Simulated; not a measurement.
## W2N3: a sublattice moved along a line

Theory: DFT PBE+D3(BJ), scalar-relativistic, plane waves, PAW. The runs took a 420 eV cutoff, a Γ-centred 18×18×4 mesh and Gaussian smearing (0.15 eV). Spin–orbit coupling is left out, which can shift energies with elements as heavy as these. No spin polarisation. Energies are free energies at this smearing, counted from the undisturbed cell; pressure is positive in compression.

The starting cell (relaxed at this level; it needn't be the usual structure):

```
W N
1.0
     2.89470    0.00000    0.00000
    -1.44735    2.50688    0.00000
     0.00000    0.00000   15.30457
W N
4 6
Direct
  0.66667 0.33333 0.15464
  0.33333 0.66667 0.84536
  0.33333 0.66667 0.65464
  0.66667 0.33333 0.34536
  0.66667 0.33333 0.91822
  0.33333 0.66667 0.08178
  0.33333 0.66667 0.41822
  0.66667 0.33333 0.58178
  0.66667 0.33333 0.75000
  0.33333 0.66667 0.25000
```

Every W atom is moved by x along the Cartesian unit vector (1.000, 0.000, 0.000); the cell and all other atoms stay fixed. The cell is metallic on the mesh throughout.

| x (Å) | ΔE (meV/cell) | force along x on the moved atoms (eV/Å) | pressure (GPa) |
| --- | --- | --- | --- |
| -0.1000 | 321.5 | 6.25 | 1.6 |
| -0.0500 | 82.1 | 3.26 | 0.4 |
| 0.0000 | 0.0 | 0.00 | 0.0 |
| 0.0750 | 183.1 | -4.80 | 0.9 |

Run times: 4 of the runs behind this (PBE+D3(BJ) single point; inputs of 10 atoms) needed 52 s to 2 min of wall time each, on 2 threads of Arm Neoverse V1 or Intel Xeon at 2.5 GHz (Skylake/Cascade Lake). Launch command: `dft run input.yaml --threads 2 --pin off --max-ram 5120MiB --backend cpu --events-out ev --progress --plain --runs-dir out`. The hosts were shared with other jobs. The program was a development build.
